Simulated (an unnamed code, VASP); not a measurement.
Given: the input of a run of the unnamed code on GaAs.

File input.yaml:

```yaml
crystal:
  lattice:
    - [3.9120657221, 0.0, 0.0]
    - [-1.956032861, 3.3879482966, 0.0]
    - [0.0, 0.0, 6.451661073]
  atoms:
    - { symbol: As, position: [0.6666666667, 0.3333333333, 0.8740159] }
    - { symbol: As, position: [0.3333333333, 0.6666666667, 0.3740159] }
    - { symbol: Ga, position: [0.6666666667, 0.3333333333, 0.4999841] }
    - { symbol: Ga, position: [0.3333333333, 0.6666666667, 0.9999841] }
hamiltonian:
  xc: pbesol
  pseudopotentials: { kind: paw }
kpoints:
  mp_grid: { grid: [8, 8, 4] }
scf:
  occupations: { method: fermi_dirac, width: 0.05 }
output:
  forces: true
  stress: true
  eigenvalues: true
```

Potentials or basis: unnamed-code PAW.

Run with:

```console
$ dft run input.yaml --threads 1 --pin off --max-ram 3584MiB --backend cpu --events-out ev --progress --plain --runs-dir out
```

Task: Translate it to VASP 6.6.1. Potentials there: VASP PAW PBE potentials, release 64 (As, Ga_d).

Result: As run (the cutoff follows the program's own potentials):

INCAR

```
SYSTEM = GaAs
PREC = Accurate
ENCUT = 520
EDIFF = 1E-7
ISMEAR = -1
SIGMA = 0.05
LREAL = .FALSE.
LASPH = .TRUE.
NELM = 60
ALGO = Normal
ISIF = 2
LWAVE = .FALSE.
LCHARG = .FALSE.
GGA = PS
NBANDS = 26
```

Contents of KPOINTS:

```
regular mesh
0
G
  8 8 4
  0 0 0
```

Contents of POSCAR:

```
GaAs
1.0
    3.9120657221      0.0000000000      0.0000000000
   -1.9560328610      3.3879482966      0.0000000000
    0.0000000000      0.0000000000      6.4516610730
As Ga
2 2
Direct
    0.6666666667      0.3333333333      0.8740159000
    0.3333333333      0.6666666667      0.3740159000
    0.6666666667      0.3333333333      0.4999841000
    0.3333333333      0.6666666667      0.9999841000
```

Potentials or basis: VASP PAW PBE potentials, release 64 (As, Ga_d).

The run is started by

```console
$ cat potpaw_PBE.64/As/POTCAR potpaw_PBE.64/Ga_d/POTCAR > POTCAR
$ mpirun -np 1 vasp_std > vasp.out
```

Both were run:

|  | VASP | unnamed code | unnamed code less VASP |
| --- | --- | --- | --- |
| gap on the k mesh at the Fermi level (eV) | 0.77 | 0.78 | +0.001 |
| least direct gap on the mesh (eV) | 0.77 | 0.78 | +0.001 |
| pressure (GPa) | 4.7 | 4.5 | -0.19 |
| largest component of the traceless stress (GPa) | 0.08 | 0.08 | +0.005 |
| rms of the force components (eV/Å) | 0.017 | 0.017 | -0.0004 |

Atom by atom the forces differ by 0.000 eV/Å (rms over components). The functional is the same, so the differences come from potentials, cutoffs and numerics. The two sets of potentials don't hold the same shells in valence.

Caveats: the PAW data sets were made with another functional, which shifts forces and pressure a little (VASP); the PAW data sets come from PBE, with cores solved anew for the run's functional, which leaves a small shift of forces and pressure (unnamed code). A k mesh can miss the band edges.

Run times:

|  | unnamed code | VASP |
| --- | --- | --- |
| wall time | 6.2 s | not given |
| run on | 1 thread | 1 core |
| processor | Intel Xeon at 2.3 GHz | Intel Xeon Platinum 8488C (Sapphire Rapids) |
| launch command | `dft run input.yaml --threads 1 --pin off --max-ram 3584MiB --backend cpu --events-out ev --progress --plain --runs-dir out` | `mpirun -np 1 vasp_std > vasp.out` |

Each run was timed once on a shared host, so it is rough. A time includes anything else that the run computed. The unnamed code was a development build. These times show the scale of the cost.
